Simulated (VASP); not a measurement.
The system is LiTaO3.

```
CELL_PARAMETERS angstrom
2.57700 1.48783 4.59433
-2.57700 1.48783 4.59433
0.00000 -2.97566 4.59433
ATOMIC_POSITIONS crystal
Ta 0.49910 0.49910 0.49910
Ta 0.99910 0.99910 0.99910
O 0.13630 0.77357 0.38073
O 0.77357 0.38073 0.13630
O 0.38073 0.13630 0.77357
O 0.88073 0.27357 0.63630
O 0.63630 0.88073 0.27357
O 0.27357 0.63630 0.88073
Li 0.21920 0.21920 0.21920
Li 0.71920 0.71920 0.71920
```

| Item | Value |
| --- | --- |
| Program | VASP 6.6.1 |
| Task | relaxation of cell and atoms |
| Functional | revPBE |
| Potentials or basis | VASP PAW PBE potentials, release 64 (Ta_pv, O, Li_sv) |
| Cutoff | 600 eV |
| k mesh | 5 × 5 × 5 |
| Occupations | fermi-dirac, width 0.05 eV |
| Spin | no spin polarisation |

At the start: pressure 8.9 GPa; volume 10.57 Å³/atom.

Q: Where does the relaxation end?

A: Over 30 steps the energy falls by 12.0 meV/atom and the volume is 11.08 Å³/atom (+4.8 %); space group R3c (No. 161, to 0.05 Å).

The path:
```tsv
step	energy change (eV)	largest force (eV/Å)	pressure (GPa)	volume (Å³)
1	0.0000	0.3109	8.91	105.69
2	0.0970	0.7715	-9.82	114.94
3	-0.1052	0.2064	0.17	109.42
4	-0.1052	0.1980	0.37	109.34
5	-0.1137	0.0965	0.23	109.83
6	-0.1159	0.0703	0.15	110.24
7	-0.1174	0.0572	-0.17	110.50
8	-0.1175	0.0659	-1.01	111.21
9	-0.1182	0.0547	-0.63	110.87
10	-0.1189	0.0349	-0.40	110.82
11	-0.1194	0.0148	-0.08	110.76
12	-0.1195	0.0137	0.04	110.73
13	-0.1196	0.0131	0.02	110.74
14	-0.1198	0.0115	-0.02	110.78
15	-0.1197	0.0072	-0.04	110.84
16	-0.1198	0.0100	0.01	110.79
17	-0.1198	0.0096	-0.02	110.80
18	-0.1198	0.0102	-0.02	110.80
19	-0.1199	0.0093	0.03	110.78
20	-0.1199	0.0097	0.06	110.77
21	-0.1199	0.0094	0.04	110.79
22	-0.1199	0.0096	-0.05	110.83
23	-0.1199	0.0116	-0.19	110.93
24	-0.1199	0.0083	-0.08	110.86
25	-0.1199	0.0063	-0.07	110.86
26	-0.1199	0.0074	-0.06	110.85
27	-0.1200	0.0104	-0.04	110.85
28	-0.1200	0.0081	-0.02	110.84
29	-0.1200	0.0065	0.04	110.80
30	-0.1200	0.0042	0.03	110.80
```

Final structure:
```
CELL_PARAMETERS angstrom
2.61783 1.51140 4.66734
-2.61783 1.51140 4.66734
0.00000 -3.02281 4.66734
ATOMIC_POSITIONS crystal
Ta 0.49955 0.49955 0.49955
Ta 0.99955 0.99955 0.99955
O 0.14094 0.77238 0.37814
O 0.77238 0.37814 0.14094
O 0.37814 0.14094 0.77238
O 0.87814 0.27238 0.64094
O 0.64094 0.87814 0.27238
O 0.27238 0.64094 0.87814
Li 0.21788 0.21788 0.21788
Li 0.71788 0.71788 0.71788
```

Caveat: the cutoff is under 1.25 times the usual one of these potentials, so pressure, stress and relaxed cells hold a basis-set (Pulay) error; the PAW data sets were made with another functional, which shifts forces and pressure a little.

Cost: the revPBE cell relaxation behind this (10 atoms in its input) took 30 min (wall time) on one MPI rank of Intel Xeon 6975P-C (Granite Rapids). Launch command: `mpirun -np 1 vasp_std > vasp.out`. The host was shared with other jobs.
